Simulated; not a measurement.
## CdBiClO2, a database entry at a rescaled volume

```
CELL_PARAMETERS angstrom
7.57280 0.00000 0.00000
0.00000 4.13151 0.00000
-1.20867 0.00000 5.92540
ATOMIC_POSITIONS crystal
O 0.86400 0.25000 0.51300
O 0.13600 0.75000 0.48700
O 0.40000 0.25000 0.55500
O 0.60000 0.75000 0.44500
Cl 0.81820 0.75000 0.03600
Cl 0.18180 0.25000 0.96400
Cd 0.90920 0.75000 0.66370
Cd 0.09080 0.25000 0.33630
Bi 0.59540 0.25000 0.31010
Bi 0.40460 0.75000 0.68990
```

The numbers come from plane-wave PAW DFT: r2SCAN, no spin polarisation, 500 eV, 4×6×5 Γ-centred k points, fermi-dirac occupations (width 0.1 eV). Nothing was relaxed.

Charges: Bader charges in e: Cd +1.30, Bi +1.85, Cl -0.70, O -1.25 to -1.20. In the mean Bi gives up most and O takes most.
Electronic structure: The gap is 3.51 eV, indirect (the least direct gap found is 3.65 eV). A semilocal functional usually gives too small a gap.
Band edges: Within 0.7 eV of the edges, the states project mainly on O p (67 %) and Cl p (15 %) below the gap and on Bi p (54 %) and O p (14 %) above it.
Stress: The pressure is 1.5 GPa (compression positive), so with the atoms held at these fractions the cell would first expand; the forces are large, so a full relaxation may end otherwise. The principal stresses -0.6, 2.2, 3.0 GPa differ, so its shape would change too.
Contacts: O–Bi at 2.16 Å: least valence density 0.67 e/Å³ and ELF 0.30 there. O–Cd at 2.20 Å: least valence density 0.47 e/Å³ and ELF 0.13 there. Cl–Cd at 2.48 Å: least valence density 0.41 e/Å³ and ELF 0.15 there. Both are smooth PAW fields, read partly inside the augmentation spheres.

Origin: a database entry at a rescaled volume. Caveats: no spin-orbit coupling, which can shift this gap by tenths of an eV.

The run behind this (10 atoms in its input) took 3.7 min of wall time on one thread (processor not recorded). The program was a development build.
